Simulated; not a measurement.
CaO2H2 (started from an entry of an open crystallographic database) with hydrogen sites as listed, relaxed with r2SCAN+rVV10: it is trigonal, P-3m1 (No. 164); conventional cell a = 3.568 Å, c = 4.763 Å, 10.50 Å³ an atom. Ca is surrounded by 6 O at 2.36 Å; H is surrounded by 1 O at 0.96 Å; O is surrounded by 1 H at 0.96 Å and 3 Ca at 2.36 Å. The primitive cell holds 5 atoms in 52.50 Å³. No spin polarisation and no zero-point or thermal motion.

Computed values: PBE gives a gap of 4.40 eV and PBE0 (25 % exact exchange) 6.87 eV; one over PBE's mean ε∞ is 0.367. HSE06 (6×6×4) gives a least gap of 6.13 eV, direct.

**Question.** What is the density?

**Answer.** The cell holds 1 Ca, 2 H, 2 O: M = 1×40.078 + 2×1.008 + 2×15.999 = 74.09 u in V = 52.50 Å³. ρ = 1.66054 × M/V = 1.66054 × 74.09/52.50 = 2.343 g/cm³, for the static r2SCAN+rVV10 lattice.

**Question.** Taking the gap as linear in the share of unscreened exchange, estimate the gap of the hybrid whose share is 1/ε∞.

**Answer.** The slope is (6.87 − 4.40)/0.25 = 9.88 eV per unit share, so E_g ≈ 4.40 + 9.88 × 0.367 = 8.03 eV. The run with that share gives 8.05 eV (6×6×4 mesh), +0.02 eV from the straight line.

**Question.** At what wavelength does absorption set in by HSE06, excitons left aside?

**Answer.** λ = 1239.84 eV nm/E: 202 nm for the least gap. That lies in the ultraviolet, so by this gap the crystal is transparent to visible light.

The meshes of the hybrids are coarse, so their gaps aren't converged to the digits shown.

Run times: 8 timed runs behind this (inputs of 5 atoms) took 4 to 83 s of wall time each (median 40 s), on 4 threads of Intel Xeon at 2.5 GHz (Skylake/Cascade Lake). Among them: PBE band structure, 4.8 s; r2SCAN+rVV10 relaxation, 51 s; PBE0 single point, 64 s; HSE06 single point, 69 s. This isn't a like-for-like benchmark. The hosts were shared, and the program was a development build.
